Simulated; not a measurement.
# CsHgCl3: hydrostatic pressure series

Computed with DFT PBEsol, scalar-relativistic, plane waves, PAW. (420 eV cutoff, 8×8×8 k-mesh, Gaussian smearing of 0.10 eV, no spin polarisation)

Starting point, cell and atoms relaxed:

```
Cs Hg Cl
1.0
     5.26939    0.00000    0.00000
     0.00000    5.26939    0.00000
     0.00000    0.00000    5.26939
Cs Hg Cl
1 1 3
Cartesian
  0.0000 0.0000 0.0000
  2.6347 2.6347 2.6347
  0.0000 2.6347 2.6347
  2.6347 0.0000 2.6347
  2.6347 2.6347 0.0000
```

Cell and atoms are relaxed at each pressure within the symmetry of the start, at zero temperature, so transitions that lower the symmetry aren't seen. The k-mesh given is that at zero pressure and may differ at others. a, b and c are the lengths of the cell vectors above. ΔH is E + PV over the energy at zero pressure.

Spin–orbit coupling is left out, which can shift energies with elements as heavy as these.

```csv
P (GPa),V (Å³/atom),V/V0,a (Å),b (Å),c (Å),ΔH (eV/atom)
-3,32.97,1.127,5.483,5.483,5.483,-0.578
0,29.26,1.000,5.269,5.269,5.269,0.000
3,27.21,0.930,5.143,5.143,5.143,0.527
8,24.99,0.854,4.999,4.999,4.999,1.339
15,23.03,0.787,4.865,4.865,4.865,2.386
30,?,?,?,?,?,?
60,?,?,?,?,?,?
```

Q: What stands in the row for 30 GPa?

A: V 20.48 Å³/atom; V/V0 0.700; a 4.679 Å; b 4.679 Å; c 4.679 Å; ΔH 4.412 eV/atom.

Q: What stands in the row for 60 GPa?

A: V 17.72 Å³/atom; V/V0 0.606; a 4.458 Å; b 4.458 Å; c 4.458 Å; ΔH 7.961 eV/atom.

Symmetry holds off the tilts and polar distortions that many cubic perovskites undergo.

Run times: 7 of the runs behind this (inputs of 5 atoms) needed 9.4 to 36 s of wall time each (median 26 s), on one thread of Intel Xeon 6975P-C (Granite Rapids) or Intel Xeon Platinum 8488C (Sapphire Rapids). Of these: PBEsol cell relaxation, 9.4 s. Launch command: `dft run input.yaml --threads 1 --pin off --max-ram 2560MiB --backend cpu --events-out ev --progress --plain --runs-dir out`. The hosts were shared with other jobs. The program was a development build.
